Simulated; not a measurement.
Crystal: TiAs.

```
As Ti
1.0
     3.68019    0.00000    0.00000
    -1.84009    3.18714    0.00000
     0.00000    0.00000    6.02367
As Ti
2 2
Direct
  0.33333 0.66667 0.25000
  0.66667 0.33333 0.75000
  0.00000 0.00000 0.00000
  0.00000 0.00000 0.50000
```

The cell is a database's computed one.

Program: an electronic-structure code. Alike in all runs: potentials or basis built-in PAW; cell as given; cutoff (eV) 420. Hardware: 2 threads of Intel(R) Xeon(R) Processor @ 2.50GHz (Skylake/Cascade Lake) (shared host).

Question: Order these runs on this cell by their wall time, lowest first.
A. task band structure; level BLYP; spin off; k mesh 8 × 8 × 5; smearing fermi-dirac 0.05 eV; points for each segment of the path 14
B. task single point; level PBE; spin off; k mesh 8 × 8 × 5; smearing gaussian 0.028 eV
C. task band structure; level PBEsol; spin SOC, no magnetisation; k mesh 6 × 6 × 4; smearing fermi-dirac 0.05 eV; points for each segment of the path 14

Answer: B (3.8 s), A (10 s), C (100 s).
